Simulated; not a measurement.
# InCl under strains and displacements

Method: DFT PBE, scalar-relativistic, plane waves, PAW.

Plane waves to 420 eV, a k mesh through Γ of 8×8×6 on the computed 4-atom cell and Gaussian smearing (0.02 eV); no spin polarisation.

Reference cell:

```xyz
4
Lattice="2.1634 -6.1076 0.0000 2.1634 6.1076 0.0000 0.0000 0.0000 4.4337" Properties=species:S:1:pos:R:3 pbc="T T T"
In    2.1634    1.3400    3.3253
In    2.1634   -1.3400    1.1084
Cl    2.1634   -4.1584    1.1084
Cl    2.1634    4.1584    3.3253
```

Each variant moves atoms of this cell by the vectors given, if any (Å), and then applies a symmetric strain (tensor components, Cartesian axes). The reference cell isn't relaxed at this level. Energies are per atom at zero smearing, counted from the lowest variant. Pressure is positive in compression.

1. strain (xx yy zz yz xz xy, %) 7.20 0.24 6.12 -6.00 -1.71 1.12; moves: In1 (0.005, -0.009, 0.017); In2 (-0.025, -0.047, -0.039); Cl3 (-0.026, 0.077, -0.001); Cl4 (0.045, -0.021, 0.023)
2. strain (xx yy zz yz xz xy, %) 5.11 -0.47 -1.02 4.00 0.00 0.00; moves: In1 (0.000, 0.120, 0.112); In2 (0.000, -0.120, -0.112); Cl3 (0.000, -0.081, -0.108); Cl4 (0.000, 0.081, 0.108)
3. strain (xx yy zz yz xz xy, %) 9.36 0.74 3.77 -6.00 1.25 -0.09; moves: In1 (-0.023, 0.036, 0.006); In2 (0.016, -0.006, -0.019); Cl3 (-0.006, -0.010, 0.018); Cl4 (0.013, -0.019, -0.005)
4. no strain; moves: In1 (0.000, 0.150, 0.000)
5. strain (xx yy zz yz xz xy, %) -3.98 -2.79 -2.18 0.00 0.00 0.00; moves: In1 (0.000, -0.107, 0.000); In2 (0.000, 0.107, 0.000); Cl3 (0.000, 0.183, 0.000); Cl4 (0.000, -0.183, 0.000)
6. strain (xx yy zz yz xz xy, %) -7.15 -4.90 2.97 0.00 0.00 0.00; moves: In1 (0.000, 0.040, 0.000); In2 (0.000, -0.040, 0.000); Cl3 (0.000, 0.015, 0.000); Cl4 (0.000, -0.015, 0.000)
7. strain (xx yy zz yz xz xy, %) 3.85 5.77 1.81 0.00 0.00 0.00; moves: In1 (0.000, -0.281, 0.000); In2 (0.000, 0.281, 0.000); Cl3 (0.000, -0.215, 0.000); Cl4 (0.000, 0.215, 0.000)

| result | ΔE (meV/atom) | P (GPa) | largest force (eV/Å) | gap on mesh (eV) |
| --- | --- | --- | --- | --- |
| A | 14.8 | -1.03 | 0.30 | 1.53 |
| B | 52.5 | 4.73 | 0.73 | 0.90 |
| C | 0.0 | 1.89 | 0.51 | 1.23 |
| D | 2.7 | 1.29 | 0.25 | 1.28 |
| E | 76.3 | -1.60 | 0.74 | 1.00 |
| F | 16.1 | -0.68 | 0.29 | 1.60 |
| G | 58.6 | 3.79 | 0.71 | 0.76 |

Task: Which variant gave which result?

Result: A is 3, B is 6, C is 4, D is 2, E is 7, F is 1, G is 5.

Timing: 7 timed runs behind this (PBE single point; inputs of 4 atoms) took 12 to 57 s of wall time each (median 14 s), on one thread (processor not recorded). The program was a development build.
